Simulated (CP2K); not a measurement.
The system is GaAs.

```
As Ga
1.0
     3.90785    0.00000    0.00000
    -2.77950    2.74695    0.00000
    -0.36327   -1.45600    3.60824
As Ga
1 1
Direct
  0.95242 0.95242 0.00000
  0.60206 0.10206 0.50000
```

Measurements of this composition are mostly on another form, of space group No. 216.

Base run:

```yaml
Program: CP2K 2026.2
Functional: PBEsol
Potentials_or_basis: POTENTIAL_UZH As GTH-PBE-q5, Ga GTH-PBE-q13; TZVP-MOLOPT-PBE-GTH basis
Density_cutoff: 6123 eV
k_mesh: 10 × 10 × 10
Occupations: gaussian, width 0.02 eV
Spin: no spin polarisation
```

Its results: band gap on the k mesh none (metal or under the smearing width); pressure -2.3 GPa; largest force 0.007 eV/Å.

Problem. The run is repeated on the same cell with these changes: functional from PBEsol to PBE; occupations from gaussian, width 0.02 eV to gaussian, width 0.05 eV. What comes out?

Solution. Band gap on the k mesh none (metal or under the smearing width); pressure 0.5 GPa; largest force 0.004 eV/Å.

Caveats: the basis of atomic orbitals isn't converged, which shifts pressures, moduli and gaps; the potentials were made for another functional, which shifts forces and pressure (some runs).

Wall time of the runs with 2 atoms in the input: PBEsol single point, 57 s; PBE single point, 61 s. They ran on one thread of Intel Xeon 6975P-C (Granite Rapids). Launch command: `OMP_NUM_THREADS=1 cp2k.psmp -i gaas_scf.inp -o gaas_scf.out`. This isn't a like-for-like benchmark. The hosts were shared, so the times are rough.
